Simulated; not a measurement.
Space group Cmcm (No. 63). a = 3.254 Å, b = 9.877 Å, c = 4.021 Å, α = 90.00°, β = 90.00°, γ = 90.00°
| atom | site | symmetry | x | y | z |
| --- | --- | --- | --- | --- | --- |
| Zr | 4c | m2m | 0.5000 | 0.8611 | 0.2500 |
| Ni | 4c | m2m | 0.5000 | 0.5828 | 0.2500 |

Equation of state of this ZrNi structure (not necessarily the ground state), with shape and atoms relaxed at each volume where symmetry leaves them free. It has no gap at any of these volumes. Level of theory: DFT PBEsol, scalar-relativistic, plane waves, PAW.

Settings: cutoff 420 eV, Γ-centred mesh 14×14×10 on the computed 4-atom cell, Gaussian smearing of 0.10 eV; no spin polarisation.

| V (Å³/atom) | E − E(largest V) (meV/atom) | P (GPa) |
| --- | --- | --- |
| 14.216 | 110.38 | 24.58 |
| 14.701 | 47.41 | 17.13 |
| 15.186 | 5.67 | 10.57 |
| 15.670 | -17.54 | 4.90 |
| 16.155 | -24.77 | 0.00 |
| 16.640 | -18.25 | -4.20 |
| 17.124 | 0.00 | -7.78 |

Task: Fit a third-order Birch–Murnaghan equation to E(V).

Result: V0 = 16.16 Å³/atom, B0 = 151 GPa, B0' = 3.9.

1 further run of this set didn't finish or converge.

Of two of the runs behind this (PBEsol fixed-volume relaxation; inputs of 4 atoms), the shorter took 3.3 min of wall time and the longer 8.2 min, on one thread of Arm Neoverse V1 or Intel Xeon at 2.5 GHz (Skylake/Cascade Lake). The hosts were shared with other jobs. The program was a development build.
